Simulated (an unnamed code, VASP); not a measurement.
**Two plane-wave programs on N**

The input INCAR:

```
SYSTEM = N
PREC = Accurate
ENCUT = 600
EDIFF = 1E-6
ISMEAR = -1
SIGMA = 0.05
LREAL = .False.
LASPH = .True.
NELM = 60
ALGO = Normal
ISIF = 3
LWAVE = .False.
LCHARG = .False.
GGA = RE
IBRION = 2
NSW = 80
EDIFFG = -0.01
```

KPOINTS

```
Automatic mesh
0
Gamma
  3 3 3
  0 0 0
```

Contents of POSCAR:

```
N
1.0
    5.6440000000      0.0000000000      0.0000000000
    0.0000000000      5.6440000000      0.0000000000
    0.0000000000      0.0000000000      5.6440000000
N
8
Direct
    0.0540000000      0.0540000000      0.0540000000
    0.4460000000      0.9460000000      0.5540000000
    0.5540000000      0.4460000000      0.9460000000
    0.9460000000      0.5540000000      0.4460000000
    0.9460000000      0.9460000000      0.9460000000
    0.5540000000      0.0540000000      0.4460000000
    0.4460000000      0.5540000000      0.0540000000
    0.0540000000      0.4460000000      0.5540000000
```

Input for the unnamed code:

```yaml
crystal:
  lattice:
    - [5.644, 0.0, 0.0]
    - [0.0, 5.644, 0.0]
    - [0.0, 0.0, 5.644]
  atoms:
    - { symbol: "N", position: [0.054, 0.054, 0.054] }
    - { symbol: "N", position: [0.446, 0.946, 0.554] }
    - { symbol: "N", position: [0.554, 0.446, 0.946] }
    - { symbol: "N", position: [0.946, 0.554, 0.446] }
    - { symbol: "N", position: [0.946, 0.946, 0.946] }
    - { symbol: "N", position: [0.554, 0.054, 0.446] }
    - { symbol: "N", position: [0.446, 0.554, 0.054] }
    - { symbol: "N", position: [0.054, 0.446, 0.554] }
hamiltonian:
  xc: revpbe
  pseudopotentials:
    kind: paw
    paw:
      "N": "pseudopotentials/N.paw"
basis:
  ecutwfc: 420
  fft_grid_basis: typed
kpoints:
  mp_grid: { grid: [3, 3, 3], shift: [0, 0, 0] }
magnetization:
  spin_polarized: false
scf:
  occupations: { method: fermi_dirac, width: 0.05 }
relax:
  max_steps: 60
  f_tol: 0.01
  cell: {}
output:
  write_density: true
  write_potential: true
  elf: true
  volumetric_format: npy
```

Alike in both runs: task relaxation of cell and atoms; functional revPBE; k mesh 3 × 3 × 3; occupations fermi-dirac, width 0.05 eV; no spin polarisation.

|  | VASP | unnamed code |
| --- | --- | --- |
| version | VASP 6.6.1 | unnamed code |
| potentials or method | VASP PAW PBE potentials, release 64 (N) | plane waves (420 eV) with PAW, scalar-relativistic |
| plane-wave cutoff (eV) | 600 | 420 |
| valence electrons in the cell | 40 | 40 |

```csv
,VASP,unnamed code,unnamed code less VASP
"gap on the k mesh at the Fermi level, each at its own relaxed structure (eV)",7.58,7.94,+0.356
relaxed volume (Å³/atom),29.96,40.61,+10.646
relaxed cell length with the largest relative difference (Å),6.212,6.874,+0.6625
energy change over the relaxation (meV/atom),-174,-129,+45.1
```

One of these differences is far larger than is usual between the two programs; its cause wasn't traced. The unnamed code warned: «xc_potential_rough_in_thin_density».

Caveats: the standard files for N, O and F lose accuracy on very short bonds; the volume moved by over 15 % (VASP); the PAW data sets were made with another functional, which shifts forces and pressure a little (VASP); an odd mesh through Γ misses points on the zone boundary, where band edges often lie; the volume moved by +33 % from the deposited cell, more than functionals usually miss. revPBE gives volumes clearly too large for solids.

Cost of the runs:

|  | unnamed code | VASP |
| --- | --- | --- |
| wall time | 13 s | not given |
| run on | 4 threads | 1 core |
| processor | Arm Neoverse V2 | Intel Xeon Platinum 8375C (Ice Lake) |
| launch command | `dft run input.yaml --threads 4 --pin off --max-ram 8192MiB --backend cpu --events-out ev --progress --plain --runs-dir out` | `mpirun -np 1 vasp_std > vasp.out` |

Each run was timed once on a shared host, so it is rough. The unnamed code's time covers its whole relaxation, of 30 steps. The unnamed code was a development build.
